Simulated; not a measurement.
**In2O3: a line through a two-coordinate scan**

One line of a two-coordinate grid on In₂O₃ (R-3c, No. 167; 10 atoms in the cell): normal strain along z is varied, at engineering shear strain xy = −7.3 %.

Computed with an electronic-structure code (DFT PBEsol, scalar-relativistic, plane waves, PAW, unless a step's input says otherwise).

## Step 1: The structure to begin with

Symmetry: R-3c, No. 167, trigonal system. The conventional cell has a = 5.512 Å, b = 5.512 Å, c = 14.534 Å, α = 90.00°, β = 90.00°, γ = 120.00°. In (site symmetry 3) has 6 O at 2.13 to 2.26 Å as nearest neighbours. Around O (site symmetry 2) lie 4 In at 2.13 to 2.26 Å.

Coordinates:

```xyz
10
Lattice="2.7560 1.5912 4.8445 -2.7560 1.5912 4.8445 0.0000 -3.1824 4.8445" Properties=species:S:1:pos:R:3 pbc="T T T"
In    0.0000    0.0000    5.1951
In    0.0000    0.0000    2.0717
In    0.0000    0.0000    9.3385
In    0.0000    0.0000   12.4619
O    -1.1253    1.5912    8.4779
O    -0.8153   -1.7702    8.4779
O     1.9407    0.1790    8.4779
O     1.1253   -1.5912    6.0557
O     0.8153    1.7702    6.0557
O    -1.9407   -0.1790    6.0557
```

It is the result of an earlier relaxation at this level (volume 12.75 Å³/atom; gap on the mesh: 1.12 eV).

## Step 2: What is varied

The energy is mapped over two homogeneous strains (x along [1 0 0], y along [1 2 0], z along [0 0 1] of the conventional cell).

The axes are (1) engineering shear strain xy: 7 values from −22.0 %; (2) normal strain along z: 7 values from −7.00 %.

Nothing else is relaxed (fractional coordinates fixed). Energies count from the relaxed crystal. Points are written as (first, second).

## Step 3: Grid point (−7.3 %, −7.00 %)

input.yaml reads:

```yaml
crystal:
  lattice:
    - [2.6976805704, 1.4901684062, 4.5054112629]
    - [-2.8143137494, 1.692182998, 4.5054112629]
    - [0.116633179, -3.1823514043, 4.5054112629]
  atoms:
    - { symbol: In, position: [0.3574536553, 0.3574536553, 0.3574536553] }
    - { symbol: In, position: [0.1425463447, 0.1425463447, 0.1425463447] }
    - { symbol: In, position: [0.6425463447, 0.6425463447, 0.6425463447] }
    - { symbol: In, position: [0.8574536553, 0.8574536553, 0.8574536553] }
    - { symbol: O, position: [0.5458387896, 0.9541612104, 0.25] }
    - { symbol: O, position: [0.25, 0.5458387896, 0.9541612104] }
    - { symbol: O, position: [0.9541612104, 0.25, 0.5458387896] }
    - { symbol: O, position: [0.4541612104, 0.0458387896, 0.75] }
    - { symbol: O, position: [0.75, 0.4541612104, 0.0458387896] }
    - { symbol: O, position: [0.0458387896, 0.75, 0.4541612104] }
basis:
  ecutwfc: 520.0
kpoints:
  mp_grid: { grid: [6, 6, 6] }
hamiltonian:
  xc: pbesol
scf:
  occupations: { method: gaussian, width: 0.05 }
output:
  forces: true
  stress: true
  eigenvalues: true
```

Run with:

```sh
> dft run input.yaml --threads 2 --pin off --max-ram 4096MiB --backend cpu --events-out ev --progress --plain --runs-dir out
```

The log of the run, cut to the lines that bear on the results:

```text
Warning: RAYON_NUM_THREADS=2 ignored (pool sized by the plan → 2); use --threads N
[...]
Pseudopotentials: kind: paw
Pseudopotential: In, paw, valence charge 13, recommended cutoff 420 eV (normal), In.paw
Pseudopotential: O, paw, valence charge 6, recommended cutoff 420 eV (normal), O.paw
Functional definition: PBEsol
[...]
Crystal: 10 atoms, lattice volume = 118.386 Å³
Basis set: ecut = 520 eV, 3195 PW (Γ), exchange–correlation on 90×90×90 points (8 copies of the dense FFT grid, shifted against one another)
Bands: 54, of which v1, the nominal top of the filled ones, is band 44 counted from 1 (43 counted from 0)
Symmetry: 2 space group operations
Space group: P-1 (ITA 2), of the structure as read, at distance tolerance 4.9e-5 Å
k-points: 112 of 216
[...]
SCF iter   1: F=—  HF=-25466.932154 eV  |F-HF|=—  |Δ(HF+E_count)|=         —  Δρ=1.64e-2  dr2=2.53e-1  ethr=1.77e-3  ⟨swp⟩=6.4  Hψ=26604  notcnv=0  defer=72
[...]
SCF iter   6: F=-25466.860487 eV  HF=-25466.860487 eV  |F-HF|=4.81e-9  |Δ(HF+E_count)|=   4.05e-7  Δρ=7.20e-6  dr2=5.25e-8  ethr=1.14e-10  ⟨swp⟩=10.9  Hψ=27584  notcnv=0
[...]
SCF converged after 6 iterations
Free energy (F): -25466.860487 eV
[...]
E sigma→0 (E₀):  -25466.860487 eV
Fermi energy:    10.690463 eV
[...]
--- Forces (eV/Å), atoms counted from 1 ---
  atom   1  In     0.39642310    -0.32731917     0.98089017
  atom   2  In    -0.50182294    -0.38722421    -0.97451517
  atom   3  In    -0.39642310     0.32731917    -0.98089017
  atom   4  In     0.50182294     0.38722421     0.97451517
  atom   5  O      0.19599150    -0.43893359     0.36257793
  atom   6  O     -0.24749538    -0.09128550    -0.19654776
  atom   7  O     -0.08511841    -0.48560983    -0.16127641
  atom   8  O     -0.19599150     0.43893359    -0.36257793
[...]
--- Stress (GPa, compression-positive) ---
       10.731363       7.722849       0.069983
        7.722849      10.449945      -0.013777
        0.069983      -0.013777      21.534077
  P = ⅓ Tr σ = 14.2385 GPa (142.385 kbar)
--- Band table (eV; the first three rows and the last of 112) ---
[...]
```

Run time: 16 s. Hardware: 2 threads of Intel Xeon Platinum 8375C at 2.90GHz (Ice Lake), shared host; peak memory 0.99 GiB.

Energy on the map's scale: 77 meV/atom.

## Step 4: Grid point (−7.3 %, −4.67 %)

Changes to input.yaml since step 3:

```diff
@@ -2,5 +2,5 @@
   lattice:
-    - [2.6976805704, 1.4901684062, 4.5054112629]
-    - [-2.8143137494, 1.692182998, 4.5054112629]
-    - [0.116633179, -3.1823514043, 4.5054112629]
+    - [2.6976805704, 1.4901684062, 4.6182887709]
+    - [-2.8143137494, 1.692182998, 4.6182887709]
+    - [0.116633179, -3.1823514043, 4.6182887709]
   atoms:
```

Run with:

```sh
> dft run input.yaml --threads 2 --pin off --max-ram 4096MiB --backend cpu --events-out ev --progress --plain --runs-dir out
```

The log of the run, cut to the lines that bear on the results:

```text
Warning: RAYON_NUM_THREADS=2 ignored (pool sized by the plan → 2); use --threads N
[...]
[... 4 set-up lines as earlier in the session ...]
[...]
Crystal: 10 atoms, lattice volume = 121.352 Å³
Basis set: ecut = 520 eV, 3279 PW (Γ), exchange–correlation on 90×90×90 points (8 copies of the dense FFT grid, shifted against one another)
Bands: 54, of which v1, the nominal top of the filled ones, is band 44 counted from 1 (43 counted from 0)
[... 1 set-up line as earlier in the session ...]
Space group: P-1 (ITA 2), of the structure as read, at distance tolerance 5.0e-5 Å
k-points: 112 of 216
[...]
SCF iter   1: F=—  HF=-25467.259054 eV  |F-HF|=—  |Δ(HF+E_count)|=         —  Δρ=1.64e-2  dr2=2.63e-1  ethr=1.77e-3  ⟨swp⟩=6.4  Hψ=25898  notcnv=0  defer=60
[...]
SCF iter   7: F=-25467.185669 eV  HF=-25467.185669 eV  |F-HF|=1.96e-8  |Δ(HF+E_count)|=   1.30e-6  Δρ=7.80e-6  dr2=9.02e-8  ethr=1.14e-10  ⟨swp⟩=8.9  Hψ=28417  notcnv=0
[...]
SCF converged after 7 iterations
Free energy (F): -25467.185669 eV
[...]
E sigma→0 (E₀):  -25467.185669 eV
Fermi energy:    10.203110 eV
[...]
--- Forces (eV/Å), atoms counted from 1 ---
  atom   1  In     0.38764981    -0.33730784     0.56574299
  atom   2  In    -0.49156385    -0.39489922    -0.55953835
  atom   3  In    -0.38764981     0.33730784    -0.56574299
  atom   4  In     0.49156385     0.39489922     0.55953835
  atom   5  O      0.08684780    -0.40855708     0.34010402
  atom   6  O     -0.19759301    -0.14772397    -0.18490536
  atom   7  O     -0.01986445    -0.34249081    -0.15052981
  atom   8  O     -0.08684780     0.40855708    -0.34010402
[...]
--- Stress (GPa, compression-positive) ---
        7.004011       7.298432       0.121083
        7.298432       6.689502      -0.011651
        0.121083      -0.011651      13.741986
  P = ⅓ Tr σ = 9.1452 GPa (91.452 kbar)
--- Band table (eV; the first three rows and the last of 112) ---
[...]
```

Run time: 18 s. Hardware: 2 threads of Intel Xeon Platinum 8375C at 2.90GHz (Ice Lake), shared host; peak memory 1 GiB.

Energy on the map's scale: 45 meV/atom.

## Step 5: Point (−7.3 %, −2.33 %)

Changes to input.yaml since step 4:

```diff
@@ -2,5 +2,5 @@
   lattice:
-    - [2.6976805704, 1.4901684062, 4.6182887709]
-    - [-2.8143137494, 1.692182998, 4.6182887709]
-    - [0.116633179, -3.1823514043, 4.6182887709]
+    - [2.6976805704, 1.4901684062, 4.7316507317]
+    - [-2.8143137494, 1.692182998, 4.7316507317]
+    - [0.116633179, -3.1823514043, 4.7316507317]
   atoms:
```

Run with:

```sh
> dft run input.yaml --threads 2 --pin off --max-ram 4096MiB --backend cpu --events-out ev --progress --plain --runs-dir out
```

The log of the run, cut to the lines that bear on the results:

```text
Warning: RAYON_NUM_THREADS=2 ignored (pool sized by the plan → 2); use --threads N
[...]
[... 4 set-up lines as earlier in the session ...]
[...]
Crystal: 10 atoms, lattice volume = 124.330 Å³
Basis set: ecut = 520 eV, 3369 PW (Γ), exchange–correlation on 90×90×90 points (8 copies of the dense FFT grid, shifted against one another)
Bands: 54, of which v1, the nominal top of the filled ones, is band 44 counted from 1 (43 counted from 0)
[... 2 set-up lines as earlier in the session ...]
k-points: 112 of 216
[...]
SCF iter   1: F=—  HF=-25467.450093 eV  |F-HF|=—  |Δ(HF+E_count)|=         —  Δρ=1.64e-2  dr2=2.73e-1  ethr=1.77e-3  ⟨swp⟩=6.3  Hψ=25624  notcnv=0  defer=52
[...]
SCF iter   8: F=-25467.374842 eV  HF=-25467.374842 eV  |F-HF|=1.03e-9  |Δ(HF+E_count)|=   6.67e-8  Δρ=1.86e-6  dr2=5.74e-9  ethr=1.14e-10  ⟨swp⟩=9.7  Hψ=21436  notcnv=0
[...]
SCF converged after 8 iterations
Free energy (F): -25467.374842 eV
[...]
E sigma→0 (E₀):  -25467.374842 eV
Fermi energy:    9.747384 eV
[...]
--- Forces (eV/Å), atoms counted from 1 ---
  atom   1  In     0.37873502    -0.34162921     0.22678575
  atom   2  In    -0.48084040    -0.39695115    -0.22074420
  atom   3  In    -0.37873502     0.34162921    -0.22678575
  atom   4  In     0.48084040     0.39695115     0.22074420
  atom   5  O      0.00820764    -0.37855705     0.31726655
  atom   6  O     -0.16113164    -0.18077183    -0.17301764
  atom   7  O      0.02810514    -0.23017852    -0.13966736
  atom   8  O     -0.00820764     0.37855705    -0.31726655
[...]
--- Stress (GPa, compression-positive) ---
        3.792315       6.897498       0.170419
        6.897499       3.449439      -0.009654
        0.170419      -0.009654       6.738155
  P = ⅓ Tr σ = 4.6600 GPa (46.600 kbar)
--- Band table (eV; the first three rows and the last of 112) ---
[...]
```

Run time: 19 s. Hardware: 2 threads of Intel Xeon Platinum 8375C at 2.90GHz (Ice Lake), shared host; peak memory 1 GiB.

Energy on the map's scale: 26 meV/atom.

## Step 6: The run at (−7.3 %, 0.00 %)

Changes to input.yaml since step 5:

```diff
@@ -2,5 +2,5 @@
   lattice:
-    - [2.6976805704, 1.4901684062, 4.7316507317]
-    - [-2.8143137494, 1.692182998, 4.7316507317]
-    - [0.116633179, -3.1823514043, 4.7316507317]
+    - [2.6976805704, 1.4901684062, 4.8445282397]
+    - [-2.8143137494, 1.692182998, 4.8445282397]
+    - [0.116633179, -3.1823514043, 4.8445282397]
   atoms:
```

Run with:

```sh
> dft run input.yaml --threads 2 --pin off --max-ram 4096MiB --backend cpu --events-out ev --progress --plain --runs-dir out
```

The log of the run, cut to the lines that bear on the results:

```text
[...]
SCF converged after 8 iterations
Free energy (F): -25467.440734 eV
[...]
E sigma→0 (E₀):  -25467.440734 eV
Fermi energy:    9.311626 eV
[...]
--- Forces (eV/Å), atoms counted from 1 ---
  atom   1  In     0.36972664    -0.34103348    -0.04089619
  atom   2  In    -0.46972141    -0.39411457     0.04676272
  atom   3  In    -0.36972664     0.34103348     0.04089619
  atom   4  In     0.46972141     0.39411457    -0.04676272
  atom   5  O     -0.04317003    -0.34932043     0.29432693
  atom   6  O     -0.13668484    -0.19335764    -0.16103001
  atom   7  O      0.06060360    -0.14588865    -0.12881375
  atom   8  O      0.04317003     0.34932043    -0.29432693
[...]
--- Stress (GPa, compression-positive) ---
        1.056455       6.521451       0.217074
        6.521451       0.689763      -0.007672
        0.217074      -0.007672       0.497123
  P = ⅓ Tr σ = 0.7478 GPa (7.478 kbar)
--- Band table (eV; the first three rows and the last of 112) ---
[...]
```

Wall time 20 s (2 threads of Intel Xeon Platinum 8375C at 2.90GHz (Ice Lake), shared host); peak memory 1 GiB.

That is 19 meV/atom from the zero.

## Step 7: The run at (−7.3 %, 2.33 %)

Changes to input.yaml since step 6:

```diff
@@ -2,5 +2,5 @@
   lattice:
-    - [2.6976805704, 1.4901684062, 4.8445282397]
-    - [-2.8143137494, 1.692182998, 4.8445282397]
-    - [0.116633179, -3.1823514043, 4.8445282397]
+    - [2.6976805704, 1.4901684062, 4.9574057477]
+    - [-2.8143137494, 1.692182998, 4.9574057477]
+    - [0.116633179, -3.1823514043, 4.9574057477]
   atoms:
@@ -28 +28,5 @@
   eigenvalues: true
+  write_density: true
+  write_potential: true
+  elf: true
+  volumetric_format: npy
```

Run with:

```sh
> dft run input.yaml --threads 2 --pin off --max-ram 4096MiB --backend cpu --events-out ev --progress --plain --runs-dir out
```

The log of the run, cut to the lines that bear on the results:

```text
[...]
SCF converged after 8 iterations
Free energy (F): -25467.397297 eV
[...]
E sigma→0 (E₀):  -25467.397297 eV
Fermi energy:    8.899890 eV
[...]
--- Forces (eV/Å), atoms counted from 1 ---
  atom   1  In     0.36062142    -0.33627803    -0.24597441
  atom   2  In    -0.45827621    -0.38716432     0.25166603
  atom   3  In    -0.36062142     0.33627803     0.24597441
  atom   4  In     0.45827621     0.38716432    -0.25166603
  atom   5  O     -0.07144057    -0.32088489     0.27126530
  atom   6  O     -0.12242578    -0.18872988    -0.14893258
  atom   7  O      0.07998894    -0.08549579    -0.11795752
  atom   8  O      0.07144057     0.32088489    -0.27126530
[...]
--- Stress (GPa, compression-positive) ---
       -1.275594       6.166784       0.260737
        6.166784      -1.662268      -0.005733
        0.260737      -0.005733      -5.084546
  P = ⅓ Tr σ = -2.6741 GPa (-26.741 kbar)
--- Band table (eV; the first three rows and the last of 112) ---
[...]
```

It took 26 s on 2 threads of Intel Xeon Platinum 8375C at 2.90GHz (Ice Lake), shared host; peak memory 1 GiB.

Density in a lattice plane of the grid's cell (edges 5.84 and 5.89 Å, at 0.046 of the third edge), which holds O.

Ten even steps from '0' (0.02 e/Å³) to '9' (7.09 e/Å³):
```
000000000000000000000000
000000011110000000000000
000000012442100000000000
000000002687410000010000
000000001489841000001000
000000000147852000000000
000000000013432000000000
000000000000111000000000
000000000000000000000000
000000000000000000000000
000000000000000000000000
000000000000000000000000
000000000011100000000000
011110000123210000000000
013442100124532000000000
013675310012453100000000
002477420001232100000000
000135421000011100000000
000012211000000000000000
000000000000000000000000
```
Columns run along the first of these edges and rows up along the second, over one cell in 24 and 20 even steps from the bottom left corner. Atoms in the plane (fractional): O at (0.45, 0.75).

ELF in the same plane.

Ten even steps from '0' (0.02) to '9' (0.83):
```
000112334432111111111000
000024689987411112211100
000014799999852112222111
110002699867996212222111
221000379964799511222112
443100147997699831111123
555310013689999952111123
566521000257999852000123
455431000012456531000012
233321000000112210000001
111110001221100000000000
111100013554311000000111
122111125888753100000111
222222126999997410000011
221112213899999852000011
121000221489999974100001
122100122258999986300000
012211122114789986410000
001222222111356665310000
000111111110012222110000
```
Columns run along the first of these edges and rows up along the second, over one cell in 24 and 20 even steps from the bottom left corner. Atoms in the plane (fractional): O at (0.45, 0.75).

Both are smooth fields of the valence electrons: close to the nuclei they are not physical.

Outside the cores ELF peaks at 0.84 in the shell around O, 0.6 Å from O.

That is 23 meV/atom from the zero.

## Step 8: Grid point (−7.3 %, 4.67 %)

Changes to input.yaml since step 7:

```diff
@@ -2,5 +2,5 @@
   lattice:
-    - [2.6976805704, 1.4901684062, 4.9574057477]
-    - [-2.8143137494, 1.692182998, 4.9574057477]
-    - [0.116633179, -3.1823514043, 4.9574057477]
+    - [2.6976805704, 1.4901684062, 5.0707677085]
+    - [-2.8143137494, 1.692182998, 5.0707677085]
+    - [0.116633179, -3.1823514043, 5.0707677085]
   atoms:
@@ -28,5 +28 @@
   eigenvalues: true
-  write_density: true
-  write_potential: true
-  elf: true
-  volumetric_format: npy
```

Run with:

```sh
> dft run input.yaml --threads 2 --pin off --max-ram 4096MiB --backend cpu --events-out ev --progress --plain --runs-dir out
```

The log of the run, cut to the lines that bear on the results:

```text
[...]
SCF converged after 8 iterations
Free energy (F): -25467.255349 eV
[...]
E sigma→0 (E₀):  -25467.255349 eV
Fermi energy:    8.507536 eV
[...]
--- Forces (eV/Å), atoms counted from 1 ---
  atom   1  In     0.35137874    -0.32797905    -0.39539610
  atom   2  In    -0.44651455    -0.37672169     0.40091374
  atom   3  In    -0.35137874     0.32797905     0.39539610
  atom   4  In     0.44651455     0.37672169    -0.40091374
  atom   5  O     -0.08005272    -0.29326391     0.24805295
  atom   6  O     -0.11683537    -0.16956433    -0.13670428
  atom   7  O      0.08821467    -0.04557004    -0.10708224
  atom   8  O      0.08005272     0.29326391    -0.24805295
[...]
--- Stress (GPa, compression-positive) ---
       -3.262015       5.830372       0.301155
        5.830372      -3.665346      -0.003918
        0.301155      -0.003918     -10.089522
  P = ⅓ Tr σ = -5.6723 GPa (-56.723 kbar)
--- Band table (eV; the first three rows and the last of 112) ---
[...]
```

Run time: 22 s. Hardware: 2 threads of Intel Xeon Platinum 8375C at 2.90GHz (Ice Lake), shared host; peak memory 1 GiB.

On the map this point reads 38 meV/atom.

## Step 9: Point (−7.3 %, 7.00 %)

Changes to input.yaml since step 8:

```diff
@@ -2,5 +2,5 @@
   lattice:
-    - [2.6976805704, 1.4901684062, 5.0707677085]
-    - [-2.8143137494, 1.692182998, 5.0707677085]
-    - [0.116633179, -3.1823514043, 5.0707677085]
+    - [2.6976805704, 1.4901684062, 5.1836452165]
+    - [-2.8143137494, 1.692182998, 5.1836452165]
+    - [0.116633179, -3.1823514043, 5.1836452165]
   atoms:
```

Run with:

```sh
> dft run input.yaml --threads 2 --pin off --max-ram 4096MiB --backend cpu --events-out ev --progress --plain --runs-dir out
```

The log of the run, cut to the lines that bear on the results:

```text
Warning: RAYON_NUM_THREADS=2 ignored (pool sized by the plan → 2); use --threads N
[...]
[... 4 set-up lines as earlier in the session ...]
[...]
Crystal: 10 atoms, lattice volume = 136.207 Å³
Basis set: ecut = 520 eV, 3675 PW (Γ), exchange–correlation on 90×96×96 points (8 copies of the dense FFT grid, shifted against one another)
Bands: 54, of which v1, the nominal top of the filled ones, is band 44 counted from 1 (43 counted from 0)
[... 1 set-up line as earlier in the session ...]
Space group: P-1 (ITA 2), of the structure as read, at distance tolerance 5.1e-5 Å
k-points: 112 of 216
[...]
SCF iter   1: F=—  HF=-25467.111779 eV  |F-HF|=—  |Δ(HF+E_count)|=         —  Δρ=1.67e-2  dr2=3.23e-1  ethr=1.77e-3  ⟨swp⟩=6.2  Hψ=23385  notcnv=0  defer=56
[...]
SCF iter   8: F=-25467.026669 eV  HF=-25467.026669 eV  |F-HF|=9.10e-9  |Δ(HF+E_count)|=   2.83e-7  Δρ=7.25e-6  dr2=7.70e-8  ethr=1.14e-10  ⟨swp⟩=9.2  Hψ=27235  notcnv=0
[...]
SCF converged after 8 iterations
Free energy (F): -25467.026669 eV
[...]
E sigma→0 (E₀):  -25467.026669 eV
Fermi energy:    8.131585 eV
[...]
--- Forces (eV/Å), atoms counted from 1 ---
  atom   1  In     0.34210394    -0.31684067    -0.49379835
  atom   2  In    -0.43455013    -0.36346623     0.49914605
  atom   3  In    -0.34210394     0.31684067     0.49379835
  atom   4  In     0.43455013     0.36346623    -0.49914605
  atom   5  O     -0.07210373    -0.26679310     0.22493745
  atom   6  O     -0.11855447    -0.13860240    -0.12447631
  atom   7  O      0.08701411    -0.02339926    -0.09631061
  atom   8  O      0.07210373     0.26679310    -0.22493745
[...]
--- Stress (GPa, compression-positive) ---
       -4.929973       5.513373       0.337736
        5.513373      -5.347237      -0.002123
        0.337736      -0.002123     -14.529167
  P = ⅓ Tr σ = -8.2688 GPa (-82.688 kbar)
--- Band table (eV; the first three rows and the last of 112) ---
[...]
```

It took 23 s on 2 threads of Intel Xeon Platinum 8375C at 2.90GHz (Ice Lake), shared host; peak memory 1.1 GiB.

On the map this point reads 60 meV/atom.

## Step 10: Results

```
normal strain along z (%)  step  energy (meV/atom)  slope (meV/atom per %)  pressure (GPa)  band gap on the k-mesh (eV)  largest force on an atom (eV/Å)
                    −7.00     3                 77                   −17.1            14.2                         1.37                             1.16
                    −4.67     4                 45                   −10.9             9.1                         1.29                             0.84
                    −2.33     5                 26                    −5.4             4.7                         1.17                             0.66
                     0.00     6                 19                    −0.4             0.7                         1.04                             0.61
                     2.33     7                 23                     4.0            −2.7                         0.89                             0.65
                     4.67     8                 38                     8.0            −5.7                         0.72                             0.71
                     7.00     9                 60                    11.5            −8.3                         0.55                             0.76
```

Energies count from the relaxed crystal. Slopes come from the forces (and the stress, where the cell changes), not from differences of energies.

In words: Along the line the energy is lowest at 0.00 %, 19 meV/atom from the zero. A fit to energies and slopes at the lowest point and its two neighbours puts the minimum at 0.198 %, with a curvature of about 2 meV/atom per %². Divided by the reference volume, that is a stiffness of about 250 GPa for this pattern of strain, with the ions clamped. The well is lopsided: two grid steps out, the energy rises by 26 meV/atom towards smaller values and 19 meV/atom towards larger ones. The highest point computed, at −7.00 %, lies 58 meV/atom above the lowest. This is one cut through a surface in two coordinates; the map's lowest point lies off it. With the other coordinates free, the energies away from the reference would be the same or lower.

These are semilocal Kohn-Sham gaps, which aren't the measured quantity. Such gaps usually fall short of the measured ones.
